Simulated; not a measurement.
How the gradients follow the element M in LaGaO3 and its analogues

Computed with an electronic-structure code: DFT, PBE, plane waves and PAW, scalar-relativistic, 420 eV cutoff. The cells come from the Materials Project (computed, not necessarily observed phases), with the atoms as given or relaxed (PBE, cell held). Calculated pressures reach 4 GPa in size in them. Spin–orbit coupling is left out, which moves gradients at and beside heavy atoms (La) by some per cent and at some sites by far more. All compounds take space group Pnma with the same Wyckoff sites and nearly the same cell shape, and differ in the element M (Ga, Rh, Sc). Sites are named by their Wyckoff letter. V_zz in 10²¹ V/m².

| M | compound | source | cell edges (Å) | first shell of La on c | La on c: V_zz (η) | O on c: V_zz (η) | O on d: V_zz (η) |
| --- | --- | --- | --- | --- | --- | --- | --- |
| Ga | LaGaO3 | MP | 5.546, 7.851, 5.594 | 5 O at 2.39–2.54 Å; also 2 O at 2.79–2.85 Å | -11.09 (0.63) | 6.03 (0.22) | 5.90 (0.04) |
| Rh | LaRhO3 | MP, relaxed | 5.762, 7.902, 5.505 | 8 O at 2.35–2.75 Å | -9.71 (0.31) | 11.27 (0.46) | 11.43 (0.30) |
| Sc | LaScO3 | MP | 5.804, 8.102, 5.685 | 8 O at 2.38–2.90 Å | ? | ? | ? |

Q: Estimate the values withheld for LaScO3.

A: La on c: -12.81 (0.08); O on c: 0.83 (0.32); O on d: 1.91 (0.26).

In LaRhO3 small gradients can still move by 0.1 or more with the k-mesh.

Run times: 3 timed runs behind this (inputs of 20 atoms) took 39 to 73 s of wall time each, on one thread of various Arm Neoverse and Intel Xeon processors. Launch command of the longest: `dft run input.yaml --threads 1 --pin off --max-ram 3072MiB --backend cpu --events-out ev --progress --plain --runs-dir out`. The hosts were shared with other jobs. The program was a development build.
